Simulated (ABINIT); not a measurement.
The system is CdCl2.

```xyz
3
Lattice="1.9250 1.1114 5.8200 -1.9250 1.1114 5.8200 0.0000 -2.2228 5.8200" Properties=species:S:1:pos:R:3 pbc="T T T"
Cd    0.0000    0.0000    0.0000
Cl    0.0000    0.0000   13.0950
Cl    0.0000    0.0000    4.3650
```

Base run:

```yaml
Program: ABINIT 10.8.3 (patched build)
Functional: PBEsol
Potentials_or_basis: PseudoDojo NC SR PBEsol v0.4.1 standard
Cutoff: 1388 eV
k_mesh: 8 × 8 × 8
Occupations: fermi-dirac, width 0.05 eV
Spin: no spin polarisation
```

Its results: band gap on the k mesh 3.27 eV, indirect (least direct gap 3.48 eV); pressure -1.4 GPa; largest force 0.314 eV/Å.

Q: The run is repeated on the same cell with these changes: functional from PBEsol to LDA; potentials or basis from PseudoDojo NC SR PBEsol v0.4.1 standard to JTH PAW LDA v2.0; cutoff from 1388 eV to 680 eV; valence electrons from 34 to 26. What comes out?

A: Band gap on the k mesh 3.06 eV, indirect (least direct gap 3.28 eV); pressure -3.7 GPa; largest force 0.441 eV/Å.

Caveats: the cell's inner coordinates are idealised or old, which leaves forces on the atoms.

A k mesh can miss the band edges.

Wall time of the runs with 3 atoms in the input: LDA band structure, 47 s; PBEsol band structure, 3.4 min. They ran on 4 MPI ranks of AMD EPYC 9R45 (Zen 5). Launch command: `mpirun --bind-to none -np 4 abinit run.abi > log 2>&1`. Each time covers all that its run computed. The hosts were shared, so the times are rough.
